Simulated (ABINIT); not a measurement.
Cd2SeS:

```xyz
4
Lattice="4.2977 0.0000 0.0000 -2.1488 3.7219 0.0000 0.0000 0.0000 7.0079" Properties=species:S:1:pos:R:3 pbc="T T T"
Cd    0.0000    2.4813    0.0676
Cd    0.0000    0.0000    3.4354
Se    0.0000    2.4813    4.3851
S     0.0000    0.0000    0.8576
```

The cell comes from a database or a generator and needn't be the stable form of this composition.

- Program: ABINIT 10.8.3 (patched build)
- Task: relaxation of cell and atoms
- Functional: r2SCAN
- Potentials or basis: JTH PAW PBE v2.0
- Cutoff: 707 eV
- k mesh: 4 × 4 × 2
- Occupations: fermi-dirac, width 0.05 eV
- Spin: no spin polarisation

At the start: pressure -1.6 GPa; volume 28.02 Å³/atom.

Q: How do energy, volume and symmetry change on relaxing?

A: Over 7 steps the energy falls by 4.6 meV/atom and the volume is 27.16 Å³/atom (-3.1 %); space group P3m1 (No. 156, to 0.05 Å).

The path:
| step | energy change (eV) | largest force (eV/Å) | pressure (GPa) | volume (Å³) |
| --- | --- | --- | --- | --- |
| 1 | 0.0000 | 0.0268 | -1.59 | 112.09 |
| 2 | -0.0050 | 0.0288 | -1.38 | 111.55 |
| 3 | -0.0153 | 0.1734 | 0.26 | 108.06 |
| 4 | -0.0149 | 0.1892 | 0.31 | 108.13 |
| 5 | -0.0179 | 0.0817 | -0.02 | 108.65 |
| 6 | -0.0182 | 0.0531 | -0.03 | 108.68 |
| 7 | -0.0186 | 0.0036 | 0.00 | 108.65 |

Final structure:
```
CELL_PARAMETERS angstrom
4.25624 0.00000 0.00000
-2.12812 3.68601 0.00000
0.00000 0.00000 6.92522
ATOMIC_POSITIONS crystal
Cd 0.33333 0.66667 0.01042
Cd 0.00000 0.00000 0.48947
Se 0.33333 0.66667 0.62650
S 0.00000 0.00000 0.12161
```

Caveat: the k mesh is coarse (spacing up to 0.45 Å⁻¹), so the values aren't converged; the PAW data sets were made with another functional, which shifts forces and pressure a little.

Timing: the r2SCAN cell relaxation behind this (4 atoms in its input) took 4.4 min on 4 MPI ranks of Arm Neoverse V2. Command: `mpirun --bind-to none -np 4 abinit run.abi > log 2>&1`. The host was shared with other jobs.
